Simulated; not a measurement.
**Na₂S: which input changes reach the field gradients?**

Cell: a COD entry, taken as it stands.

Space group Pnma (No. 62); a = 6.7070, b = 4.1200, c = 8.0250 Å.

| site | Wyckoff | site symmetry | x | y | z |
| --- | --- | --- | --- | --- | --- |
| Na1 | 4c | .m. | 0.1517 | 0.2500 | 0.5758 |
| Na5 | 4c | .m. | 0.0173 | 0.2500 | 0.1851 |
| S | 4c | .m. | 0.2457 | 0.2500 | 0.8843 |

One atom of each set is listed.

Reference run. The numbers come from a DFT calculation (PBE, plane waves and PAW, scalar-relativistic, 420 eV cutoff, Γ-centred 4×7×4 k-points, Fermi–Dirac smearing 0.02 eV).

It gives V_zz (10²¹ V/m²) Na1 -0.97 (η 0.19), S -0.51 (η 0.91), among others. Each of these runs changes the input as listed (caps on SCF iterations aside):

A. scf.occupations.width: 0.02 → not typed; scf.occupations.method: fermi_dirac → tetrahedron
B. kpoints.mp_grid.grid: [4, 7, 4] → [1, 2, 1]

(1) How does each run end, and how far do the gradients move?

Results:

(1) 

```
run  Na1 V_zz (η)    S V_zz (η)  largest change of a gradient tensor, all atoms                                                                                          note
  A  -0.97 (0.19)  -0.51 (0.91)                                            0.00                                                                                     converged
  B  -0.55 (0.02)   1.59 (0.90)                                            1.53  converged; mesh coarser than the reference's; on S the largest value lies along another axis
```

Run B moves them most, on S (V_zz from -0.51 to 1.59).

On the reference run: At this cell the PBE pressure is 7 GPa, so with PBE the cell would grow if it were relaxed. The largest force is 0.4 eV/Å, so the atoms aren't at the calculated equilibrium and relaxing them would move these values.

Timing: 3 timed runs behind this (inputs of 12 atoms) took 2.4 to 23 s of wall time each, on one thread of Intel Xeon Platinum 8488C (Sapphire Rapids). Launch command: `dft run input.yaml --threads 1 --pin off --max-ram 2560MiB --backend cpu --events-out ev --progress --plain --runs-dir out`. The hosts were shared, so the times are rough. The program was a development build.
